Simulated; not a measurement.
GeSe2 (I-42d) from a database of computed structures: an output whose functional has been blanked. The geometry is the r2SCAN minimum.

```
Ge Se
1.0
    -2.97905    2.97905    4.77012
     2.97905   -2.97905    4.77012
     2.97905    2.97905   -4.77012
Ge Se
2 4
Direct
  0.75000 0.25000 0.50000
  0.00000 0.00000 0.00000
  0.63864 0.62500 0.51364
  0.37500 0.88864 0.01364
  0.87500 0.36136 0.98636
  0.11136 0.12500 0.48636
```

```
scf.n_extra_bands = 5 over 46 filled bands (N_el = 92.0): the run solves 51 bands
Crystal: 6 atoms, lattice volume = 169.334 Å³
Basis set: ecut = 420 eV, 3315 PW (Γ)
Symmetry: 8 space group operations
Space group: I-42d (ITA 122)
k-points: 13 of 64 (time reversal used)
[warm-up without exact exchange]
SCF 1 stopped early in 3 iterations: F = -30467.786717 eV  dr2 = 7.51e-5
[exact exchange on]
preconditioner: auto → none  [insulator: Δε(μ)=6.807 eV  ℏωp=16.1 eV]
SCF 2 stopped early in 6 iterations: F = -30472.104297 eV  dr2 = 7.72e-5
hybrid outer 1: dexx = +4.537e-1 eV, tail = 6.11e-3 eV
SCF 3 converged in 7 iterations: F = -30472.111943 eV  dr2 = 1.33e-10
hybrid outer 2: dexx = +1.593e-4 eV, tail = 1.09e-5 eV, Δε = 1.91e-2 eV, ΔF = 3.65e-2 eV/Å
SCF 4 converged in 4 iterations: F = -30472.111970 eV  dr2 = 2.48e-10
hybrid outer 3: dexx = +4.244e-7 eV, tail = 4.71e-8 eV, Δε = 3.71e-4 eV, ΔF = 4.29e-4 eV/Å
SCF 5 converged in 2 iterations: F = -30472.111970 eV  dr2 = 1.59e-10
hybrid outer 4: dexx = +1.201e-9 eV, tail = 5.48e-10 eV, Δε = 1.71e-5 eV, ΔF = 1.78e-5 eV/Å
hybrid SCF converged: 4 outer / 19 inner (+3 warm-up)
Free energy (F): -30472.111970 eV
Fermi energy:    2.284229 eV
--- Per-component energies (eV) ---
  E_band       = -2536.597162
  E_kinetic    = 692.693651
  E_local      = -16463.713900
  E_nonlocal   = -1540.328484
  E_hartree    = 7768.779557
  E_xc         = -325.712684
  E_vxc        = -321.304886
  E_exx        = -499.283484
  E_paw        = -11437.841759
  E_vpaw       = 557.066407
  E_ewald      = -8668.445387
  E_core_change = 1.742306
--- Forces (eV/Å), atoms counted from 1 ---
  atom   1  Ge      0.00000      0.00000      0.00000
  atom   2  Ge      0.00000      0.00000      0.00000
  atom   3  Se      0.00000      0.57448      0.00000
  atom   4  Se      0.57448      0.00000      0.00000
  atom   5  Se    -0.57448      0.00000      0.00000
  atom   6  Se      0.00000    -0.57448      0.00000
--- Stress (GPa, compression-positive) ---
       -3.450791       0.000000       0.000000
        0.000000      -3.450791       0.000000
        0.000000       0.000000      -2.438750
  P = ⅓ Tr σ = -3.1134 GPa (-31.134 kbar)
--- Band table (eV; the first three rows and the last of 13) ---
  k-point 0: bands = […, -0.3474, -0.0727, -0.0727, 1.8817, 1.8817, 2.2842, 9.6934, 10.3548, 10.5298, 12.7972, …]
  k-point 1: bands = […, 0.0452, 0.2588, 0.3904, 1.0121, 1.5234, 1.5680, 10.3899, 10.5279, 11.6053, 12.3769, …]
  k-point 2: bands = […, -0.0622, -0.0622, 1.0725, 1.0725, 1.7109, 1.7109, 9.8375, 9.8375, 11.8593, 11.8593, …]
  k-point 12: bands = […, -0.2833, -0.2833, -0.1179, -0.1179, 1.4432, 1.4432, 9.5446, 9.5446, 10.7955, 10.7955, …]
```

Question: Which level of theory was used?
A. LC-ωPBE
B. PBE0
C. r2SCAN0
D. HSE06

Answer: A. LC-ωPBE. The exchange loop and the term E_exx show exact exchange. LC-ωPBE gives an indirect gap of 7.26 eV, from Γ to M; the least direct gap is 7.41 eV at Γ. Among hybrids the size of the gap and of E_exx follows the share and range of exact exchange. The stress of a hybrid is loosely converged here. The log narrows the family; the member has to be judged from the numbers.

Run as `dft run input.yaml --threads 4 --pin off --max-ram 5529MiB --backend cpu --events-out ev --progress --plain --runs-dir out`. It took 3.2 min on 4 threads of Arm Neoverse N1, on a shared host; peak host memory 3.4 GiB.

No spin polarisation and no zero-point or thermal motion.

Spin-orbit coupling is left out.

The meshes of the hybrids are coarse, so their gaps aren't converged to the digits shown.
